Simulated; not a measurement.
Crystal: TiRh3.

```xyz
4
Lattice="3.8220 0.0000 0.0000 0.0000 3.8220 0.0000 0.0000 0.0000 3.8220" Properties=species:S:1:pos:R:3 pbc="T T T"
Rh    1.9110    1.9110    0.0000
Rh    1.9110    0.0000    1.9110
Rh    0.0000    1.9110    1.9110
Ti    0.0000    0.0000    0.0000
```

Base run:

- Program: an electronic-structure code
- Functional: PBEsol
- Potentials or basis: all-electron LAPW, scalar-relativistic
- Cutoff: 254 eV
- Density cutoff: 1017 eV
- Basis error allowed: 0.002 eV/atom
- k mesh: 7 × 7 × 7
- Occupations: fermi-dirac, width 0.05 eV
- Spin: no spin polarisation

Its results: pressure -4.3 GPa.

Q: The run is repeated on the same cell with these changes: functional from PBEsol to LDA. What comes out?

A: Pressure -10.1 GPa.

LDA binds more tightly than PBEsol, so the same cell stands under less pressure.

Not every run made on this cell is shown here.

Wall time of the runs with 4 atoms in the input: PBEsol band structure, 20 s; LDA band structure, 21 s. They ran on 2 threads of AMD EPYC 7R43 (Zen 3). Each time covers all that its run computed. The hosts were shared, so the times are rough. The program was a development build.
